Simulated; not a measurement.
# Telling polymorphs of Li2ZnCl4 apart by Zn-67

Method: Kohn–Sham DFT, PBE, plane waves and PAW, scalar-relativistic, 420 eV cutoff. Q(Zn-67) = 122.0 mb, I = 5/2. The cells come from the COD, with the atoms relaxed (PBE, cell held). Spin–orbit coupling is left out.

Question: Rank the structures by their largest Zn-67 |C_Q|, smallest first.
A.
Li2ZnCl4
Space group Pnma (No. 62); a = 12.7760, b = 7.4176, c = 6.1110 Å.

| site | Wyckoff | site symmetry | x | y | z |
| --- | --- | --- | --- | --- | --- |
| Li1 | 4a | -1 | 0.0000 | 0.0000 | 0.0000 |
| Li5 | 4c | .m. | 0.2698 | 0.2500 | 0.9933 |
| Zn | 4c | .m. | 0.0890 | 0.2500 | 0.4175 |
| Cl13 | 4c | .m. | 0.0896 | 0.2500 | 0.7858 |
| Cl17 | 4c | .m. | 0.4260 | 0.2500 | 0.2467 |
| Cl21 | 8d | 1 | 0.1658 | 0.0068 | 0.2499 |
B.
Li2ZnCl4
Space group Fd-3m:1 (No. 227); a = 10.3458 Å.

| site | Wyckoff | site symmetry | x | y | z |
| --- | --- | --- | --- | --- | --- |
| Li | 16d | .-3m | 0.1250 | 0.1250 | 0.6250 |
| Zn | 8a | -43m | 0.7500 | 0.7500 | 0.2500 |
| Cl | 32e | .3m | 0.8785 | 0.8785 | 0.3785 |

Answer: B (0 MHz), A (5.30 MHz).

Of two timed runs behind this (inputs of 14 to 28 atoms), the shorter took 31 s of wall time and the longer 7.4 min, on one thread of Arm Neoverse V1. Launch command of the longer: `dft run input.yaml --threads 1 --pin off --max-ram 3072MiB --backend cpu --events-out ev --progress --plain --runs-dir out`. The hosts were shared, and the program was a development build.
